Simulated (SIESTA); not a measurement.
A run of SIESTA 5.4.2:

File Cu2S.fdf:

```
SystemName                      Cu2S
SystemLabel                     Cu2S
NumberOfSpecies                 2
NumberOfAtoms                   3
%block ChemicalSpeciesLabel
  1  29 Cu
  2  16 S
%endblock ChemicalSpeciesLabel
%include structure.fdf

%block kgrid.MonkhorstPack
    6   0   0  0.0
    0   6   0  0.0
    0   0   6  0.0
%endblock kgrid.MonkhorstPack
XC.Functional                   GGA
XC.Authors                      PBE
DFTD3                           true
DFTD3.BJdamping                 true
DFTD3.UseXCDefaults             false
DFTD3.s6                        1.0
DFTD3.s8                        0.7875
DFTD3.s9                        0.0
DFTD3.a1                        0.4289
DFTD3.a2                        4.4407
DFTD3.CoordinationCutoff        40.0 Bohr
PAO.BasisSize                   SZ
PAO.EnergyShift                 0.002 Ry
Mesh.Cutoff                     1200 Ry
OccupationFunction              FD
ElectronicTemperature           0.05 eV
MaxSCFIterations                120
SCF.MustConverge                false
SCF.Mixer.Method                Pulay
SCF.Mixer.Weight                0.25
SCF.Mixer.History               8
SCF.DM.Tolerance                1.0e-05
SCF.H.Tolerance                 1.0e-04 eV
WriteForces                     true
Charge.Mulliken                 end
MD.TypeOfRun                    FC
FC.First                        1
FC.Last                         3
FC.Displacement                 0.04 Bohr
%block PolarizationGrids
  14 4 4
  4 14 4
  4 4 14
%endblock PolarizationGrids
BornCharge                      true
```

Contents of structure.fdf:

```
LatticeConstant                 1.0 Ang
%block LatticeVectors
     0.0000000000     2.7764780000     2.7764780000
     2.7764780000     0.0000000000     2.7764780000
     2.7764780000     2.7764780000     0.0000000000
%endblock LatticeVectors
AtomicCoordinatesFormat         Fractional
%block AtomicCoordinatesAndAtomicSpecies
     0.2500000000     0.2500000000     0.2500000000  1  Cu
     0.7500000000     0.7500000000     0.7500000000  1  Cu
     0.0000000000     0.0000000000     0.0000000000  2  S
%endblock AtomicCoordinatesAndAtomicSpecies
```

File vibra.fdf:

```
SystemLabel                     Cu2S
NumberOfAtoms                   3
LatticeConstant                 1.0 Ang
%block LatticeVectors
     0.0000000000     2.7764780000     2.7764780000
     2.7764780000     0.0000000000     2.7764780000
     2.7764780000     2.7764780000     0.0000000000
%endblock LatticeVectors
AtomicCoordinatesFormat         NotScaledCartesianAng
%block AtomicCoordinatesAndAtomicSpecies
     1.3882390000     1.3882390000     1.3882390000 1 63.5460
     4.1647170000     4.1647170000     4.1647170000 1 63.5460
     0.0000000000     0.0000000000     0.0000000000 2 32.0600
%endblock AtomicCoordinatesAndAtomicSpecies
SuperCell_1                     0
SuperCell_2                     0
SuperCell_3                     0
AtomicDispl                     0.04 Bohr
BandLinesScale                  ReciprocalLatticeVectors
%block BandLines
  1  0.0 0.0 0.0  \Gamma
%endblock BandLines
```

Potentials or basis: PseudoDojo 0.4 stringent (PBE files), SZ (energy shift 0.002 Ry).

Launch:

```bash
$ siesta < Cu2S.fdf > Cu2S.out 2>&1
$ vibra < vibra.fdf > vibra.out
```

Hardware: 1 thread of AMD EPYC 9R45 96-Core Processor (Zen 5), with other jobs on the host.

Question: How long does it take, and how much memory?

Answer: It took 3.6 min on 1 thread of AMD EPYC 9R45 96-Core Processor (Zen 5), with other jobs on the host, peak memory 0.44 GiB. Counts: scf iterations 116.
